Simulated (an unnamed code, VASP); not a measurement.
TlCl: VASP beside the unnamed code

Contents of INCAR:

```
  PREC = Accurate
  ENCUT = 520
  EDIFF = 1E-6
  ISMEAR = -1
  SIGMA = 0.05
  LREAL = False
  LASPH = True
  NELM = 80
  ALGO = Normal
  ISIF = 2
  LWAVE = False
  LCHARG = False
  METAGGA = R2SCAN
  LMIXTAU = True
```

File KPOINTS:

```
regular mesh
0
Gamma
  7 7 7
```

Contents of POSCAR:

```
TlCl
1.0
    3.8340000000      0.0000000000      0.0000000000
    0.0000000000      3.8340000000      0.0000000000
    0.0000000000      0.0000000000      3.8340000000
Tl Cl
1 1
Direct
    0.0000000000      0.0000000000      0.0000000000
    0.5000000000      0.5000000000      0.5000000000
```

The input KPOINTS_OPT:

```
path GXMGRX,MR
15
line-mode
reciprocal
 0.0000000000  0.0000000000  0.0000000000  G
 0.0000000000  0.5000000000  0.0000000000  X

 0.0000000000  0.5000000000  0.0000000000  X
 0.5000000000  0.5000000000  0.0000000000  M

 0.5000000000  0.5000000000  0.0000000000  M
 0.0000000000  0.0000000000  0.0000000000  G

 0.0000000000  0.0000000000  0.0000000000  G
 0.5000000000  0.5000000000  0.5000000000  R

 0.5000000000  0.5000000000  0.5000000000  R
 0.0000000000  0.5000000000  0.0000000000  X

 0.5000000000  0.5000000000  0.0000000000  M
 0.5000000000  0.5000000000  0.5000000000  R
```

Contents of input.yaml:

```yaml
crystal:
  lattice:
    - [3.834, 0.0, 0.0]
    - [0.0, 3.834, 0.0]
    - [0.0, 0.0, 3.834]
  atoms:
    - { symbol: Tl, position: [0.0, 0.0, 0.0] }
    - { symbol: Cl, position: [0.5, 0.5, 0.5] }
hamiltonian:
  xc: r2scan
  pseudopotentials: { kind: paw }
kpoints:
  mp_grid: { grid: [7, 7, 7] }
  band_path:
    path:
      - [[0.0, 0.0, 0.0], [0.0, 0.5, 0.0], [0.5, 0.5, 0.0], [0.0, 0.0, 0.0], [0.5, 0.5, 0.5], [0.0, 0.5, 0.0]]
      - [[0.5, 0.5, 0.0], [0.5, 0.5, 0.5]]
    npoints: 14
scf:
  occupations: { method: fermi_dirac, width: 0.05 }
  n_extra_bands: 6
output:
  forces: true
  stress: true
  eigenvalues: true
  fatbands: true
```

Alike in both runs: task band structure; functional r2SCAN; k mesh 7 × 7 × 7; occupations fermi-dirac, width 0.05 eV; no spin polarisation.

|  | VASP | unnamed code |
| --- | --- | --- |
| version | VASP 6.6.1 | unnamed code |
| potentials or method | VASP PAW PBE potentials, release 64 (Tl_d, Cl) | unnamed-code PAW |
| plane-wave cutoff (eV) | 520 | 500 |
| valence electrons in the cell | 20 | 20 |

The unnamed code gave:

- gap on the k mesh at the Fermi level (eV): 2.94
- least direct gap on the mesh (eV): 2.94
- gap along the band path (eV): 2.50
- pressure (GPa): 0.1

Problem. What did VASP give for the same quantities?

Solution. gap on the k mesh at the Fermi level (eV): 2.94; least direct gap on the mesh (eV): 2.94; gap along the band path (eV): 2.51; pressure (GPa): 0.0.

The functional is the same, so the differences come from potentials, cutoffs and numerics.

Caveats: spin-orbit coupling is left out, which moves the levels of the heavy elements; the PAW data sets were made with another functional, which shifts forces and pressure a little (VASP); the PAW data sets come from PBE, with cores solved anew for the run's functional, which leaves a small shift of forces and pressure (unnamed code).

Run times:

|  | VASP | unnamed code |
| --- | --- | --- |
| wall time | not given | 7.8 s |
| run on | 1 core | 2 threads |
| processor | Intel Xeon Platinum 8559C (Emerald Rapids) | Intel Xeon at 2.5 GHz (Skylake/Cascade Lake) |
| launch command | `mpirun -np 1 vasp_std > vasp.out` | `dft run input.yaml --threads 2 --pin off --max-ram 5632MiB --backend cpu --events-out ev --progress --plain --runs-dir out` |

Each time is that of a single run on a host shared with other jobs, which can slow it. A run may also have computed things that aren't shown. The unnamed code was a development build. These times show the scale of the cost.
